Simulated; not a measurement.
## Strain response of ZrGeS

Theory: DFT PBEsol, scalar-relativistic, plane waves, PAW. Run with 420 eV cutoff, 10×10×6 k-mesh, Gaussian smearing of 0.10 eV, no spin polarisation.

Reference structure (relaxed):

```
Zr Ge S
1.0
     3.60008    0.00000    0.00000
     0.00000    3.60008    0.00000
     0.00000    0.00000    7.99582
Zr Ge S
2 2 2
Cartesian
  0.0000 1.8000 2.2112
  1.8000 0.0000 5.7847
  0.0000 0.0000 0.0000
  1.8000 1.8000 0.0000
  0.0000 1.8000 4.9586
  1.8000 0.0000 3.0373
```

Deformation: c alone is stretched, the rest of the cell is held and the atoms relax, all within the symmetry that the strain leaves. Energies are extrapolated to zero smearing.

```tsv
strain (%)	ΔE (meV/atom)	a (Å)	b (Å)	c (Å)
-3.0	13.2	3.600	3.600	7.756
-2.0	5.8	3.600	3.600	7.836
-1.0	1.4	3.600	3.600	7.916
+0.0	0.0	3.600	3.600	7.996
+1.0	1.2	3.600	3.600	8.076
+2.0	4.8	3.600	3.600	8.156
+3.0	10.6	3.600	3.600	8.236
```

**Question.** What stiffness (1/V) d²E/dε² at zero strain does a cubic fit over all points give?

**Answer.** A cubic fit gives (1/V) d²E/dε² = 245 GPa at zero strain (the elastic constant along c at held a and b).

Wall-clock times with 6 atoms in the input, where recorded: PBEsol single point, 21 s on one thread of Arm Neoverse V2; PBEsol relaxation (6 runs), 54 to 79 s each on one thread of Intel Xeon Platinum 8259CL (Skylake/Cascade Lake). The times give a sense of scale, and aren't a controlled comparison. The hosts were shared with other jobs. The program was a development build.
